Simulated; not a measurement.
## FeSb$_{2}$: frozen-core PAW against all-electron methods

```
Fe Sb
1.0
     5.83280    0.00000    0.00000
     0.00000    6.53760    0.00000
     0.00000    0.00000    3.19730
Fe Sb
2 4
Direct
  0.00000 0.00000 0.00000
  0.50000 0.50000 0.50000
  0.18800 0.35700 0.00000
  0.81200 0.64300 0.00000
  0.68800 0.14300 0.50000
  0.31200 0.85700 0.50000
```

Atom numbers follow the list: Fe1, Fe2, Sb3, Sb4, Sb5, Sb6.

The conventional cell has a = 5.833 Å, b = 6.538 Å, c = 3.197 Å, α = 90.00°, β = 90.00°, γ = 90.00°. Fe (atom 1) has 6 Sb at 2.58 to 2.60 Å as nearest neighbours. Around Sb (atom 3) lie 3 Fe at 2.58 to 2.60 Å and 1 Sb at 2.88 Å.

The cell is COD entry 9012539, as deposited and not checked against the literature; nothing was relaxed.

No spin–orbit coupling, which matters for the heavy atoms here.

Levels of theory: DFT, PBE, PAW with the program's default frozen-core files, scalar-relativistic; DFT, PBE, all-electron LAPW, scalar-relativistic.

For PAW: a Γ-centred 5×5×10 k mesh, Fermi–Dirac smearing of 0.03 eV, cutoff 420 eV, spin-polarised from start moments Fe1 3, Fe2 3 μB (the moments died away, and the run ended non-magnetic). LAPW targets a basis error of 0.5 meV/atom. The runs share mesh, smearing and spin set-up. Plane-wave (PAW) pressures include the program's estimate of the Pulay term.

Stress and pressure are positive in compression.

Levels count from the Fermi level.

PAW results:

```json
{"quantity": "pressure (GPa)", "PAW": "-0.72"}
{"quantity": "stress xx (GPa)", "PAW": "-0.08"}
{"quantity": "stress yy (GPa)", "PAW": "-0.35"}
{"quantity": "stress zz (GPa)", "PAW": "-1.73"}
{"quantity": "force on Sb3, y (eV/Å)", "PAW": "-0.214"}
{"quantity": "highest filled level at R (eV)", "PAW": "-0.788"}
{"quantity": "lowest empty level at R (eV)", "PAW": "0.095"}
{"quantity": "highest filled level at Y (eV)", "PAW": "-0.207"}
{"quantity": "lowest empty level at Y (eV)", "PAW": "2.082"}
{"quantity": "highest filled level at Γ (eV)", "PAW": "-0.181"}
{"quantity": "lowest empty level at Γ (eV)", "PAW": "1.131"}
```

What does full-potential LAPW give for the same quantities?


```json
{"quantity": "pressure (GPa)", "LAPW": "-0.73"}
{"quantity": "stress xx (GPa)", "LAPW": "-0.10"}
{"quantity": "stress yy (GPa)", "LAPW": "-0.36"}
{"quantity": "stress zz (GPa)", "LAPW": "-1.72"}
{"quantity": "force on Sb3, y (eV/Å)", "LAPW": "-0.211"}
{"quantity": "highest filled level at R (eV)", "LAPW": "-0.792"}
{"quantity": "lowest empty level at R (eV)", "LAPW": "0.093"}
{"quantity": "highest filled level at Y (eV)", "LAPW": "-0.212"}
{"quantity": "lowest empty level at Y (eV)", "LAPW": "2.078"}
{"quantity": "highest filled level at Γ (eV)", "LAPW": "-0.186"}
{"quantity": "lowest empty level at Γ (eV)", "LAPW": "1.125"}
```

Cost: of two timed runs behind this (inputs of 6 atoms), the shorter needed 2.5 min of wall time and the longer 11 min, on 2 threads (processor not recorded). The program was a development build.
